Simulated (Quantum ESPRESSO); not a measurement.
## TlBr: dielectric tensor with PBEsol

TlBr:

```
Tl Br
1.0
     3.98000    0.00000    0.00000
     0.00000    3.98000    0.00000
     0.00000    0.00000    3.98000
Tl Br
1 1
Direct
  0.00000 0.00000 0.00000
  0.50000 0.50000 0.50000
```

```
Program             : Quantum ESPRESSO 7.5
Task                : dielectric tensor
Functional          : PBEsol
Potentials or basis : PseudoDojo 0.4.1 SR PBEsol standard
Cutoff              : 844 eV
Density cutoff      : 3374 eV
k mesh              : 10 × 10 × 10, shifted
Occupations         : fermi-dirac, width 0.05 eV
Spin                : no spin polarisation
Mixing beta         : 0.5
Most SCF iterations : 120
SCF threshold       : 4e-10 Ry
```

```json
{
  "Pressure": "-1.2 GPa",
  "Electronic dielectric tensor (diagonal)": "6.22",
  "Born charges (mean of the diagonal)": "Tl +2.11; Br -2.11 e"
}
```

Levels at points of the mesh, in eV from the valence-band top:
```
           k point  band 6  band 7  band 8  band 9  band 10  band 11  band 12  band 13  band 14  band 15
(0.05, 0.05, 0.05)   -9.73   -4.63   -1.21   -1.21    -1.00     6.68     6.68     6.79     7.73     7.73
```

Electronic dielectric tensor:
```
6.22 0.00 0.00
0.00 6.22 0.00
0.00 0.00 6.22
```

Born effective charge tensors (e):
atom 1, Tl
```
2.11 0.00 0.00
0.00 2.11 0.00
0.00 0.00 2.11
```
atom 2, Br
```
-2.11  0.00  0.00
 0.00 -2.11  0.00
 0.00  0.00 -2.11
```

Wall time 9.6 min on 1 thread of Intel(R) Xeon(R) Processor @ 2.50GHz (Skylake/Cascade Lake), on a shared host, peak memory 0.09 GiB.

Spin-orbit coupling is left out, which matters for the levels of Tl.
